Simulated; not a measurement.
Below is a relaxed structure of In₂O₃. The cell was found from a structure generator's guess, not taken from experiment.

The calculation used DFT PBE, scalar-relativistic, plane waves, PAW. Cutoff 420 eV, Γ-centred mesh, Gaussian smearing, no spin polarisation.

```cif
data_structure
_symmetry_space_group_name_H-M 'P 1'
_symmetry_Int_Tables_number 1
_cell_length_a 3.6614
_cell_length_b 4.2974
_cell_length_c 6.2367
_cell_angle_alpha 90.000
_cell_angle_beta 90.000
_cell_angle_gamma 90.000
_cell_volume 98.13
loop_
_atom_site_label
_atom_site_type_symbol
_atom_site_fract_x
_atom_site_fract_y
_atom_site_fract_z
_atom_site_occupancy
In1 In 0.50000 0.50000 0.77726 1
In2 In 0.50000 0.00000 0.38087 1
O1 O 0.50000 0.17753 0.05641 1
O2 O 0.50000 0.82247 0.05641 1
O3 O 0.00000 0.00000 0.52552 1
```

The zero of energy is the elements' standard structures at the same level (O₂ as a molecule); no fitted shifts are applied.

Task: Find its symmetry and describe it.

Result: Pmm2 (No. 25). Conventional cell: a = 3.661 Å, b = 4.297 Å, c = 6.237 Å. Around In on its first site lie 2 O at 2.23 Å; In on its second site has 4 O at 2.04–2.16 Å; O on a site of symmetry m is surrounded by 1 O at 1.53 Å and 2 In at 2.16–2.23 Å; O on a site of symmetry mm2 has 2 In at 2.04 Å.

Task: What is its formation energy per atom?

Result: −0.49 eV/atom.

Task: Is it a metal?

Result: There is no gap on the 10×10×6 mesh, but valence and conduction bands overlap by only 0.23 eV, so at this level it is a semimetal.

The last run used a 10×10×6 mesh (in the run's order of axes) for its 5-atom cell and Gaussian smearing of 0.10 eV. The zero gap may come from the functional, which often closes small gaps, or the cell may be a true semimetal. A structure relaxed within its symmetry needn't be a true minimum. Another cell of In2O3 relaxed alike, in R-3c (a cell as deposited in COD), lies 1.03 eV/atom lower, so this cell isn't the stable form at this level.

Wall-clock times, where recorded: PBE single point (3 runs, 5 atoms), 2.8 to 17 s each; PBE cell relaxation (4 runs, 5 to 10 atoms), 17 s to 1.8 min each. They ran on one thread of Intel Xeon 6975P-C (Granite Rapids). Launch command: `dft run input.yaml --threads 1 --pin off --max-ram 2560MiB --backend cpu --events-out ev --progress --plain --runs-dir out`. Each time covers all that its run computed. The hosts were shared with other jobs. The program was a development build.
